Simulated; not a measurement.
## Molecular dynamics of NaNO₃

Input:

```yaml
accuracy: low
crystal:
  lattice:
    - [-2.61683, -1.510828, 11.575301]
    - [2.61683, -1.510828, 11.575301]
    - [0.0, 3.021655, 11.575301]
  atoms:
    - { symbol: Na, position: [0.0, 0.0, 0.0] }
    - { symbol: Na, position: [0.25, 0.25, 0.25] }
    - { symbol: "N", position: [0.125, 0.125, 0.125] }
    - { symbol: "N", position: [0.375, 0.375, 0.375] }
    - { symbol: O, position: [0.88, 0.37, 0.125] }
    - { symbol: O, position: [0.125, 0.88, 0.37] }
    - { symbol: O, position: [0.37, 0.125, 0.88] }
    - { symbol: O, position: [0.62, 0.13, 0.375] }
    - { symbol: O, position: [0.375, 0.62, 0.13] }
    - { symbol: O, position: [0.13, 0.375, 0.62] }
    - { symbol: Na, position: [0.5, 0.5, 0.5] }
    - { symbol: Na, position: [0.75, 0.75, 0.75] }
    - { symbol: "N", position: [0.625, 0.625, 0.625] }
    - { symbol: "N", position: [0.875, 0.875, 0.875] }
    - { symbol: O, position: [0.38, 0.87, 0.625] }
    - { symbol: O, position: [0.625, 0.38, 0.87] }
    - { symbol: O, position: [0.87, 0.625, 0.38] }
    - { symbol: O, position: [0.12, 0.63, 0.875] }
    - { symbol: O, position: [0.875, 0.12, 0.63] }
    - { symbol: O, position: [0.63, 0.875, 0.12] }
basis:
  ecutwfc: 420.0
kpoints:
  mp_grid: { grid: [2, 2, 2] }
hamiltonian:
  xc: pbe
scf:
  occupations: { method: fermi_dirac, width: 0.3 }
  lower_state_search: "off"
md:
  timestep: 1.12
  n_steps: 60
  ensemble: nvt_langevin
  temperature: 3500.0
  initial_velocities: maxwell_boltzmann
  seed: 663526
  friction: 0.02
```

Run as:

```bash
$ dft run input.yaml --threads 1 --pin off --max-ram 3072MiB --backend cpu --events-out ev --progress --plain --runs-dir out
```

It starts from an unrelaxed structure (largest force component 1.12 eV/Å).

Output, in part (one step line in 2):

```
md step     0: t =     0.00 fs  T =  3325.0 K  F+E_penalty+E_count = -14280.13262756 eV  E_kin = 8.595790 eV  (8 SCF iters)
md step     2: t =     2.24 fs  T =  3114.3 K  F+E_penalty+E_count = -14279.54916229 eV  E_kin = 8.051139 eV  (10 SCF iters)
md step     4: t =     4.48 fs  T =  2654.1 K  F+E_penalty+E_count = -14278.37564641 eV  E_kin = 6.861433 eV  (10 SCF iters)
md step     6: t =     6.72 fs  T =  1976.5 K  F+E_penalty+E_count = -14277.33462662 eV  E_kin = 5.109589 eV  (8 SCF iters)
md step     8: t =     8.96 fs  T =  1640.9 K  F+E_penalty+E_count = -14276.71315700 eV  E_kin = 4.242127 eV  (7 SCF iters)
md step    10: t =    11.20 fs  T =  1896.1 K  F+E_penalty+E_count = -14276.64663187 eV  E_kin = 4.901883 eV  (9 SCF iters)
md step    12: t =    13.44 fs  T =  2067.9 K  F+E_penalty+E_count = -14276.91211961 eV  E_kin = 5.345823 eV  (7 SCF iters)
md step    14: t =    15.68 fs  T =  2358.0 K  F+E_penalty+E_count = -14277.31866918 eV  E_kin = 6.095835 eV  (7 SCF iters)
md step    16: t =    17.92 fs  T =  2286.9 K  F+E_penalty+E_count = -14277.26821811 eV  E_kin = 5.912110 eV  (9 SCF iters)
md step    18: t =    20.16 fs  T =  2416.7 K  F+E_penalty+E_count = -14276.94834210 eV  E_kin = 6.247769 eV  (8 SCF iters)
md step    20: t =    22.40 fs  T =  2331.1 K  F+E_penalty+E_count = -14276.91559770 eV  E_kin = 6.026470 eV  (10 SCF iters)
md step    22: t =    24.64 fs  T =  2733.6 K  F+E_penalty+E_count = -14277.45100608 eV  E_kin = 7.067016 eV  (9 SCF iters)
md step    24: t =    26.88 fs  T =  2762.5 K  F+E_penalty+E_count = -14277.63275239 eV  E_kin = 7.141562 eV  (8 SCF iters)
md step    26: t =    29.12 fs  T =  2891.2 K  F+E_penalty+E_count = -14277.00758469 eV  E_kin = 7.474321 eV  (7 SCF iters)
md step    28: t =    31.36 fs  T =  2825.5 K  F+E_penalty+E_count = -14275.67293830 eV  E_kin = 7.304414 eV  (7 SCF iters)
md step    30: t =    33.60 fs  T =  2538.6 K  F+E_penalty+E_count = -14274.69317993 eV  E_kin = 6.562674 eV  (9 SCF iters)
md step    32: t =    35.84 fs  T =  2332.4 K  F+E_penalty+E_count = -14274.38126616 eV  E_kin = 6.029715 eV  (8 SCF iters)
md step    34: t =    38.08 fs  T =  2533.2 K  F+E_penalty+E_count = -14274.46910657 eV  E_kin = 6.548791 eV  (8 SCF iters)
md step    36: t =    40.32 fs  T =  2509.0 K  F+E_penalty+E_count = -14274.72325638 eV  E_kin = 6.486152 eV  (8 SCF iters)
md step    38: t =    42.56 fs  T =  2590.1 K  F+E_penalty+E_count = -14274.92847198 eV  E_kin = 6.695900 eV  (7 SCF iters)
md step    40: t =    44.80 fs  T =  2272.6 K  F+E_penalty+E_count = -14275.03456018 eV  E_kin = 5.875161 eV  (9 SCF iters)
md step    42: t =    47.04 fs  T =  2452.8 K  F+E_penalty+E_count = -14275.10430828 eV  E_kin = 6.340991 eV  (8 SCF iters)
md step    44: t =    49.28 fs  T =  2260.8 K  F+E_penalty+E_count = -14275.04005611 eV  E_kin = 5.844649 eV  (8 SCF iters)
md step    46: t =    51.52 fs  T =  2322.4 K  F+E_penalty+E_count = -14274.80330423 eV  E_kin = 6.003933 eV  (8 SCF iters)
md step    48: t =    53.76 fs  T =  2190.6 K  F+E_penalty+E_count = -14274.40070268 eV  E_kin = 5.663059 eV  (7 SCF iters)
md step    50: t =    56.00 fs  T =  2196.2 K  F+E_penalty+E_count = -14273.93122308 eV  E_kin = 5.677614 eV  (9 SCF iters)
md step    52: t =    58.24 fs  T =  2254.0 K  F+E_penalty+E_count = -14273.64860576 eV  E_kin = 5.827169 eV  (7 SCF iters)
md step    54: t =    60.48 fs  T =  2592.9 K  F+E_penalty+E_count = -14273.72070711 eV  E_kin = 6.703117 eV  (8 SCF iters)
md step    56: t =    62.72 fs  T =  2619.6 K  F+E_penalty+E_count = -14274.10786794 eV  E_kin = 6.772116 eV  (8 SCF iters)
md step    58: t =    64.96 fs  T =  2703.0 K  F+E_penalty+E_count = -14274.24132497 eV  E_kin = 6.987905 eV  (8 SCF iters)
md step    60: t =    67.20 fs  T =  2681.6 K  F+E_penalty+E_count = -14273.68111469 eV  E_kin = 6.932392 eV  (9 SCF iters)
```

The run went to its last step. The mean temperature of the second half is 30 % below the set value. A run of 0.067 ps of so small a system gives no equilibrium averages. Limits of this set-up: coarse k mesh, low accuracy level.

Mean squared displacements from the first frame to the last, about the centre of mass: Na 0.43 Å², N 0.12 Å², O 0.51 Å².

Last frame:

```xyz
20
Lattice="-2.6168 -1.5108 11.5753 2.6168 -1.5108 11.5753 0.0000 3.0217 11.5753" Properties=species:S:1:pos:R:3
Na 0.548 0.405 -0.464
Na 0.516 0.259 8.716
N -0.379 -0.275 4.154
N -0.165 0.118 12.682
O -1.937 -2.220 15.576
O 2.009 -0.405 15.229
O -1.172 2.094 16.328
O -1.465 0.179 12.730
O 0.290 -1.140 12.726
O 0.726 0.917 12.741
Na -0.422 0.599 17.567
Na -0.308 -0.158 25.938
N -0.212 -0.200 21.910
N -0.128 0.279 30.253
O 0.943 -0.405 21.482
O -0.701 0.854 21.547
O -0.780 -1.032 22.635
O 1.826 2.330 17.871
O -2.826 0.587 18.979
O 0.912 -1.960 19.242
```

Time of the run: 7.6 min on 1 CPU thread of a shared host.
